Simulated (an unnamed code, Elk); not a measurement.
# MgS by two all-electron programs

```
Mg S
1.0
     0.00000    2.60165    2.60165
     2.60165    0.00000    2.60165
     2.60165    2.60165    0.00000
Mg S
1 1
Direct
  0.00000 0.00000 0.00000
  0.50000 0.50000 0.50000
```

Atoms are numbered in the order listed.

The cell is COD entry 9008672, as deposited and not checked against the literature; nothing was relaxed.

Levels of theory: DFT, PBE, all-electron LAPW, scalar-relativistic (unnamed code); DFT, PBE, all-electron APW+lo, Dirac cores, scalar-relativistic bands (Elk 11.2.3 with local patches).

For LAPW: a Γ-centred 10×10×10 k mesh, Fermi–Dirac smearing of 0.03 eV, basis error target 0.25 meV/atom, no spin polarisation. Elk uses a Γ-centred 8×8×8 k mesh, Fermi–Dirac smearing of 0.0272 eV, R·Kmax = 8 on the mean sphere radius, lmax = 10; local orbitals for empty d or f shells were added to the species files.

Levels are in eV from the valence-band top of each run, named by the unnamed code's filling and matched by band index.

| quantity | unnamed code | Elk | difference |
| --- | --- | --- | --- |
| band gap (eV) | 2.787 | 2.789 | +0.002 |
| third level below zero at W (0.500, 0.250, 0.750) | -3.219 | -3.217 | +0.002 |
| highest filled level at W (0.500, 0.250, 0.750) | -2.353 | -2.352 | +0.001 |
| lowest empty level at W (0.500, 0.250, 0.750) | 5.252 | 5.253 | +0.001 |
| third level below zero at X (0.500, 0.000, 0.500) | -4.183 | -4.180 | +0.003 |
| highest filled level at X (0.500, 0.000, 0.500) | -1.678 | -1.677 | +0.001 |
| lowest empty level at X (0.500, 0.000, 0.500) | 2.787 | 2.789 | +0.002 |
| lowest empty level at Γ (0.000, 0.000, 0.000) | 3.718 | 3.723 | +0.005 |

(1) How closely do the listed levels (all under 8 eV) agree, and where least?

Answers

(1) On average within 2 meV; the largest difference is 5 meV, for the lowest empty level at Γ (0.000, 0.000, 0.000). Mesh, smearing or basis can differ between the runs, so the differences give a measure of numerical error and don't rank the programs.

Wall time of the runs with 2 atoms in the input: unnamed code, 5.9 s on one thread (processor not recorded). Some hosts were shared with other jobs. The unnamed code was a development build.
